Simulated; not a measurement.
TiPt, DFT, LDA, PAW with the program's default frozen-core files, scalar-relativistic, run on 1 thread of Arm Neoverse V1 on a shared host.

The cell is COD entry 1523470, as deposited and not checked against the literature; nothing was relaxed. The listed cell was then made from it by scaling, straining or moving an atom.

Command: `dft run input.yaml --threads 1 --pin off --max-ram 2048MiB --backend cpu --events-out ev --progress --plain --runs-dir out`

```yaml
crystal:
  lattice:
    - [3.1488595765, 0.0, 0.0]
    - [0.0, 3.1488595765, 0.0]
    - [0.0, 0.0, 3.1488595765]
  atoms:
    - { symbol: Ti, position: [0.5, 0.5, 0.5] }
    - { symbol: Pt, position: [0.0, 0.0, 0.0] }
kpoints:
  mp_grid: { grid: [10, 10, 10] }
scf:
  occupations: { method: fermi_dirac, width: 0.05 }
hamiltonian:
  xc: lda
  pseudopotentials: { kind: paw }
output:
  forces: true
  stress: true
  eigenvalues: true
  efg: { contact_densities: true }
```

Task: How large is the problem that the program sets up?

Result: 56 irreducible k-points, 619 plane waves at Γ, 19 bands.

Task: About how long does it take, and how much memory does it use?

Result: 4.1 s of wall time for 6 SCF iterations, with a peak of 0.38 GiB. Times on shared machines scatter by tens of per cent.

Task: And the same cell and mesh by all-electron LAPW, asked for forces, stress, eigenvalues, on the same hardware?

Result: 27 s, peak memory 0.39 GiB.
